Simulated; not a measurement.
**CaSiO3: Core-level photoemission**

Cell: a Materials Project structure (computed, not necessarily an observed phase), taken as it stands; a hole's nearest image is 6.7 Å away.

Space group P-1 (No. 2); a = 6.7405, b = 6.7860, c = 9.4121 Å, α = 69.27°, β = 83.66°, γ = 75.81°.

```
site  Wyckoff  site symmetry       x       y       z
 Ca1       2i              1  0.9222  0.5840  0.6629
 Ca3       2i              1  0.5885  0.2383  0.6508
 Ca5       2i              1  0.7635  0.7431  0.0004
 Si7       2i              1  0.0386  0.0240  0.7004
 Si9       2i              1  0.2700  0.7721  0.9840
Si11       2i              1  0.3871  0.6651  0.7055
 O13       2i              1  0.2379  0.9055  0.6139
 O15       2i              1  0.9530  0.2732  0.5983
 O17       2i              1  0.8559  0.8926  0.7373
 O19       2i              1  0.1342  0.0043  0.8635
 O21       2i              1  0.6121  0.1594  0.9073
 O23       2i              1  0.8711  0.4017  0.9388
 O25       2i              1  0.7360  0.5259  0.2577
 O27       2i              1  0.4187  0.3778  0.4062
 O29       2i              1  0.5498  0.3099  0.1362
```

One atom of each set is listed.

Level of theory: DFT, PBE, plane waves and PAW, scalar-relativistic, 420 eV cutoff, Γ-centred 3×3×2 k-points, fixed occupations.

Each value is a total-energy difference between the cell with one core hole and the ground state (ΔSCF), the electron removed. The valence electrons get no spin in the cell with the hole, so they can't polarise against the unpaired core electron; that puts absolute values high, by some tenths of an eV and in some cases by about 1 eV. These are bare differences without image correction or alignment, so only shifts between sites of one element carry meaning.

Ground-state potentials at the Ca nuclei, against atom 1:

```
atom                             first shell  ΔV (V)
   3  6 O at 2.30–2.63 Å; also 1 O at 3.01 Å    0.90
   5                      8 O at 2.36–2.75 Å    0.42
   1                      6 O at 2.35–2.48 Å    0.00
```

(1) The potential gives the initial-state shift. What are the full Ca 2p shifts against atom 1, with the screening of the hole?

Shifts between sites are good to a few tenths of an eV; absolute PBE values can be off by an eV or more. Multiplets, satellites and widths aren't calculated.

Hardware: 1 thread of Arm Neoverse V2 (aarch64; 8 cores open to the job, memory cap 3.0 GiB, no GPU), a shared host with a load of 0.5 a core. Wall time 9.3 min, CPU time 9.3 min, peak memory 0.85 GiB.

Results:

(1) atom 5: 0.27 eV (final-state part -0.16 eV); atom 3: 0.61 eV (final-state part -0.30 eV).
